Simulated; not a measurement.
# Nb (Im-3m): settings compared, part 2 of 2

The steps go on from the part before.

## (3) Projected density of states, PBE+D3(BJ), collinear spin, random start

input.yaml

```yaml
crystal:
  lattice:
    - [-1.66395, 1.66395, 1.66395]
    - [1.66395, -1.66395, 1.66395]
    - [1.66395, 1.66395, -1.66395]
  atoms:
    - { symbol: Nb, position: [0.0, 0.0, 0.0], spin: -0.16 }
kpoints:
  mp_grid: { grid: [11, 11, 11] }
  band_path:
    path:
      - [0.0, 0.0, 0.0]
      - [0.5, -0.5, 0.5]
      - [0.0, 0.0, 0.5]
      - [0.0, 0.0, 0.0]
      - [0.25, 0.25, 0.25]
      - [0.5, -0.5, 0.5]
    npoints: 12
scf:
  occupations: { method: fermi_dirac, width: 0.01 }
  algorithm: density_mixing
  mixing: { preconditioner: resta }
hamiltonian:
  xc: pbe
  dispersion: d3bj
  pseudopotentials: { kind: all_electron, datasets: crystal }
magnetization:
  spin_polarized: true
output:
  forces: true
  stress: true
  eigenvalues: true
  fatbands: true
  dos: { projected: true, de: 0.1, e_range: [-20, 6] }
```

Potentials or basis: all-electron PAW datasets made for the crystal.

The run is started by

```console
> dft run input.yaml --threads 1 --pin off --max-ram 2560MiB --backend cpu --events-out ev --progress --plain --runs-dir out
```

The program printed:

```text
Warning: RAYON_NUM_THREADS=1 ignored (pool sized by the plan → 1); use --threads N
hamiltonian.pseudopotentials.datasets: crystal makes datasets for this crystal and solves the spheres of its atoms anew in each pass: cutoff 240.0 eV, the density's 960.0 eV; for an error of 0.50 meV an atom under PBE, 0.5 meV for the cell; an energy difference from a run of another recipe may be off by several times the error for the cell, under r2SCAN by more, where some 0.1 meV an atom stays at smaller errors; Nb in spheres of 1.376 Å, 13 of its electrons in bands
Engine: dft, x86_64-unknown-linux-gnu
Pseudopotentials: kind: all_electron
Pseudopotential: Nb, paw, valence charge 13, recommended cutoff 240 eV (normal), crystal/all_electron/pbe/scalar/gaussian/Nb, Koelling and Harmon's equation, gaussian nucleus
Functional definition: PBE
  parameter kappa = 0.804
  parameter beta = 0.06672455060314922
  exchange = pbe_x(kappa = kappa, mu = beta*pi^2/3)
  correlation = pbe_c(beta = beta)
a search for the magnetic state begins, with frozen cores and fixed partial waves. It gives no result and prints no iterations
the search for the magnetic state of this step took 9 SCF iterations with frozen cores. It stayed in its first state, in which the spheres begin
Crystal: 1 atoms, lattice volume = 18.428 Å³
Basis set: ecut = 240 eV, 141 PW (Γ), exchange–correlation on 30×30×30 points (8 copies of the dense FFT grid, shifted against one another)
Bands: 11, of which v1, the nominal top of the filled ones, is band 7 counted from 1 (6 counted from 0)
Symmetry: 48 space group operations
Space group: Im-3m (ITA 229), of the structure as read, at distance tolerance 2.6e-5 Å
Magnetic group: BNS 229.140 (UNI 1642), of the structure as read, at distance tolerance 2.6e-5 Å
k-points: 56 of 1331
Non-local potential: Nb, projectors of the file, l = 0: 2, l = 1: 2, l = 2: 2
PAW form: soft (Blöchl's): semilocal exchange-correlation on the pseudo side does not see the compensation charge
PAW one-centre angular grid: Nb, 590 points (default); XC on its mesh's 1889 points in the sphere
Initial density: read from a saved state, or passed on in memory by an earlier SCF of this step, an earlier step, the calling program or the single point that the run made first
Starting moments: Σ|m| = 0.16 μB on 1 of 1 site; this step starts from the density that it was given
Initial wavefunctions: pseudopotential atomic-orbital guess
Functional: x = pbe(κ = 0.804, μ = 0.2195149727645171), c = pbe(β = 0.06672455060314922)
iter 1 solved again at ethr=1.25e-6 eV; its pass at ethr=1.00e-1 eV (dr2=1.62e-4 eV) is discarded
SCF iter   1: F=—  HF=-103946.425539 eV  |F-HF|=—  |Δ(HF+E_count)|=         —  Δρ=1.44e-3 (↑1.44e-3 ↓1.41e-3)  dr2=3.18e-4  dr2_m=1.83e-7  M=-0.064 μB ∫|m|=0.065 μB  β_m=0.30  ethr=1.25e-6  ⟨swp⟩=6.2  Hψ=8973  notcnv=0
preconditioner: resta → none: no Penn estimate of ε∞ (the spectrum reads as a metal's), so the residual is mixed unfiltered; type scf.mixing.eps_inf to filter at a value of your own  [metal: Δε(μ)=0.020 eV  Ē_g=7.459 eV  σ=0.010 eV  W_gap=0.45  ℏωp=19.3 eV]
SCF iter   2: F=—  HF=-103946.425910 eV  |F-HF|=—  |Δ(HF+E_count)|=   3.71e-4  Δρ=1.00e-3 (↑1.00e-3 ↓9.82e-4)  dr2=1.44e-4  dr2_m=9.91e-8  M=-0.064 μB ∫|m|=0.065 μB  β_m=0.63  ethr=1.25e-6  ⟨swp⟩=2.4  Hψ=2090  notcnv=0  defer=31
iter 3 solved again at ethr=5.25e-9 eV; its pass at ethr=1.11e-6 eV (dr2=6.83e-7 eV) is discarded
SCF iter   3: F=—  HF=-103946.427152 eV  |F-HF|=—  |Δ(HF+E_count)|=   1.24e-3  Δρ=7.09e-5 (↑7.09e-5 ↓7.09e-5)  dr2=8.22e-7  dr2_m=1.36e-8  M=-0.065 μB ∫|m|=0.066 μB  β_m=0.63  ethr=5.25e-9  ⟨swp⟩=3.1  Hψ=5099  notcnv=0  defer=2
SCF iter   4: F=—  HF=-103946.427145 eV  |F-HF|=—  |Δ(HF+E_count)|=   6.56e-6  Δρ=2.66e-5 (↑2.63e-5 ↓2.66e-5)  dr2=7.06e-8  dr2_m=5.39e-9  M=-0.065 μB ∫|m|=0.066 μB  β_m=0.80  ethr=5.25e-9  ⟨swp⟩=3.1  Hψ=2164  notcnv=0  defer=3
SCF iter   5: F=—  HF=-103946.427145 eV  |F-HF|=—  |Δ(HF+E_count)|=   7.07e-7  Δρ=5.57e-6 (↑2.82e-6 ↓5.57e-6)  dr2=5.21e-9  dr2_m=1.43e-9  M=-0.065 μB ∫|m|=0.066 μB  β_m=0.79  ethr=5.43e-10  ⟨swp⟩=3.0  Hψ=2630  notcnv=0
SCF iter   6: F=—  HF=-103946.427145 eV  |F-HF|=—  |Δ(HF+E_count)|=   1.63e-9  Δρ=2.64e-6 (↑2.64e-6 ↓1.91e-6)  dr2=8.81e-10  dr2_m=7.05e-10  M=-0.065 μB ∫|m|=0.066 μB  β_m=0.89  ethr=4.01e-11  ⟨swp⟩=3.0  Hψ=2490  notcnv=0
SCF iter   7: F=—  HF=-103946.427145 eV  |F-HF|=—  |Δ(HF+E_count)|=   1.18e-9  Δρ=1.28e-6 (↑1.02e-6 ↓1.28e-6)  dr2=3.33e-11  dr2_m=2.16e-10  M=-0.065 μB ∫|m|=0.066 μB  β_m=0.95  ethr=6.77e-12  ⟨swp⟩=3.0  Hψ=2532  notcnv=0
SCF iter   8: F=-103946.427145 eV  HF=-103946.427145 eV  |F-HF|=1.46e-11  |Δ(HF+E_count)|=  6.11e-10  Δρ=2.14e-7 (↑2.14e-7 ↓1.85e-7)  dr2=1.91e-12  dr2_m=6.28e-12  M=-0.065 μB ∫|m|=0.066 μB  ethr=1.00e-12  ⟨swp⟩=3.0  Hψ=2670  notcnv=0
SCF 1 converged in 8 iterations: F = -103946.427151 eV  dr2 = 1.91e-12
NSCF: frozen V_eff on 61 k-points
SCF converged after 8 iterations
Magnetization: -0.0648 μB (6.4676 up, 6.5324 down)
Absolute magnetization: 0.0658 μB (∫|ρ↑−ρ↓|)
Spin contamination: -0.0027 ħ² per cell (⟨S²⟩ above its minimum at these occupations)
Per-site moments (μB) at R_I (Å): [(-0.04984775870614287, 1.1888439507673714)]
Free energy (F): -103946.427151 eV
Harris-Foulkes:  -103946.427151 eV  (|F-HF|=1.46e-11)
Internal energy: -103946.426584 eV  (E = F + TS)
E sigma→0 (E₀):  -103946.426868 eV
Entropy (-TS):   -0.000566 eV (-0.566 meV/atom)
Past the cutoff: the bands carry plane waves up to 1.75 times it, of which those up to 1.5 times it add -0.000442 eV an atom, each by itself; the spheres take 0.000295 eV an atom off the energy for waves past 1.75 times it
By the cutoff:   a pressure is off by up to 0.007 GPa (1.2 times the spheres' own share and the shells' term, over an atom's volume, and 0.004 GPa: a bound that held against runs at twice the plane waves)
Past the cutoffs: a stress includes 0.0008 GPa for waves and charges beyond them, in addition to the slope of what the spheres take
In the spheres:  the bands' charges fall short by 5.1e-7 e at most (sound up to 1e-3)
Fermi energy:    19.348594 eV
--- Per-component energies (eV) ---
  E_band       = -46.384465
  E_kinetic    = 184.593928
  E_local      = -467.441787  (includes V_loc(G=0)·N_el)
  E_nonlocal   = 97.734968
  E_hartree    = 253.709127
  E_xc         = -78.606093
  E_vxc        = -102.522532  (∫ρ·V_xc dr)
  E_paw        = -104561.833941  (= ΣΔE_a)
  E_vpaw       = -2222.905017  (= ΣTr[D̂ρ^β])
  E_ewald      = -1330.601953
  E_disp       = -0.718512  (pairwise vdW)
  E_smearing   = -0.000566  (= −TS)
  E_closure    = 1956.737678  (closes the sum)
  Σ components = -103946.427151   (vs F -103946.427151, Δ=0.00e0)
  The terms above E_closure are by the made datasets' own strengths, without shells solved beside the bands.
--- Forces (eV/Å), atoms counted from 1 ---
  atom   1  Nb     0.00000000     0.00000000     0.00000000
  max |Σ_I F_I| component: 1.85e-32 eV/Å
--- Stress (GPa, compression-positive) ---
       -8.291429      -0.000000      -0.000000
        0.000000      -8.291429       0.000000
       -0.000000       0.000000      -8.291429
  P = ⅓ Tr σ = -8.2914 GPa (-82.914 kbar)
--- Band table (eV; the first three rows and the last of 112) ---
  k-point 0 ↑: bands = ["-34.9607", "-10.3159", "-10.3159", "-10.3159", "13.5628", "19.8057", "19.8057", "19.8057", "22.6150"]
  k-point 1 ↑: bands = ["-34.9432", "-10.4232", "-10.3487", "-10.3167", "13.8900", "19.6076", "19.7500", "20.1211", "22.3373"]
  k-point 2 ↑: bands = ["-34.8961", "-10.7044", "-10.4358", "-10.3190", "14.7474", "19.1235", "19.4939", "21.0347", "22.0364"]
  k-point 55 ↓: bands = ["-34.6151", "-11.2201", "-11.2004", "-11.2004", "15.8954", "15.9459", "24.2359", "24.2359", "24.6676"]
```

Wall time 6.1 s (1 thread of AMD EPYC 9R45 (Zen 5), shared host); peak memory 0.44 GiB.

What came out:

| Quantity | Value |
| --- | --- |
| Free energy | -103946.4272 eV |
| Pressure | -8.3 GPa |
| Band gap along the path | none (metal or under the smearing width) |
| Net moment | -0.06 μB per cell |
| Absolute moment | 0.07 μB per cell |
| Site moments | Nb -0.05 μB |

Levels at the corners of the path, in eV from the Fermi level:
Spin up:
```
point  band 4  band 5  band 6  band 7  band 8  band 9
    Γ  -29.66   -5.79    0.46    0.46    0.46    3.27
    H  -30.53   -3.52   -3.52    5.53    5.53    5.53
    N  -29.68   -3.54   -1.51    2.26    3.29    3.95
    Γ  -29.66   -5.79    0.46    0.46    0.46    3.27
    P  -30.30   -1.00   -1.00   -1.00    4.08    4.08
    H  -30.53   -3.52   -3.52    5.53    5.53    5.53
```
Spin down:
| point | band 2 | band 3 | band 4 | band 5 | band 6 | band 7 | band 8 | band 9 | band 10 | band 11 |
| --- | --- | --- | --- | --- | --- | --- | --- | --- | --- | --- |
| Γ | -29.70 | -29.70 | -29.70 | -5.82 | 0.39 | 0.39 | 0.39 | 3.25 | 3.25 | 14.12 |
| H | -30.57 | -30.57 | -30.57 | -3.54 | -3.54 | 5.47 | 5.47 | 5.47 | 8.91 | 8.91 |
| N | -30.96 | -30.10 | -29.71 | -3.58 | -1.57 | 2.23 | 3.26 | 3.93 | 6.21 | 11.56 |
| Γ | -29.70 | -29.70 | -29.70 | -5.82 | 0.39 | 0.39 | 0.39 | 3.25 | 3.25 | 14.12 |
| P | -30.34 | -30.34 | -30.34 | -1.04 | -1.04 | -1.04 | 4.06 | 4.06 | 9.24 | 11.71 |
| H | -30.57 | -30.57 | -30.57 | -3.54 | -3.54 | 5.47 | 5.47 | 5.47 | 8.91 | 8.91 |

States per cell in windows of 1 eV (zero at the Fermi level; states under -8 eV left out):
```csv
from (eV),up,down
-8.0,0.00,0.00
-7.0,0.00,0.00
-6.0,0.01,0.01
-5.0,0.05,0.05
-4.0,0.25,0.27
-3.0,0.69,0.68
-2.0,0.64,0.67
-1.0,0.71,0.73
0.0,0.51,0.46
1.0,0.26,0.27
2.0,0.59,0.60
3.0,0.74,0.75
4.0,0.70,0.68
5.0,0.26,0.25
```

Caveat: the program warned that the printed levels may be off, so bands, gaps and densities of states are rough; pairwise dispersion overbinds metals, which lowers pressure and volume.

## (4) The reference run

An earlier run on the cell as given: functional PBE; potentials or basis all-electron LAPW, scalar-relativistic; cutoff 217 eV (chosen from the basis error); basis error allowed 0.001 eV/atom; k mesh 11 × 11 × 11; occupations fermi-dirac, width 0.05 eV; no spin polarisation.

- Pressure: -2.0 GPa
- Band gap on the k mesh: none (metal or under the smearing width)

## (5) Overview

```csv
task,level,potentials or basis,spin,cell,cutoff (eV),smearing,scf algorithm,scf mixing preconditioner,basis error allowed,other keys,pressure (GPa),moment (μB)
band structure,PBEsol-PBE,"all-electron LAPW, scalar-relativistic","collinear, ferromagnetic start",cell squeezed,289,fermi-dirac 0.15 eV,-,-,0.0001 eV/atom,hamiltonian.pseudopotentials.lapw.basis_error = 0.0001,6.1,0.00
projected density of states,PBE+D3(BJ),all-electron PAW datasets made for the crystal,"collinear, random start",as given,240,fermi-dirac 0.01 eV,density_mixing,resta,-,scf.algorithm = density_mixing; scf.mixing.preconditioner = resta,-8.3,0.06
single point,PBE,"all-electron LAPW, scalar-relativistic",off,as given,217,fermi-dirac 0.05 eV,-,-,0.001 eV/atom,-,-2.0,-
```

Alike in all rows: k mesh 11 × 11 × 11.

Caveats: the starting moments weren't kept (some runs); the program warned that the printed levels may be off, so bands, gaps and densities of states are rough (some runs); pairwise dispersion overbinds metals, which lowers pressure and volume (some runs).

Compare energies only between runs with the same functional and basis.
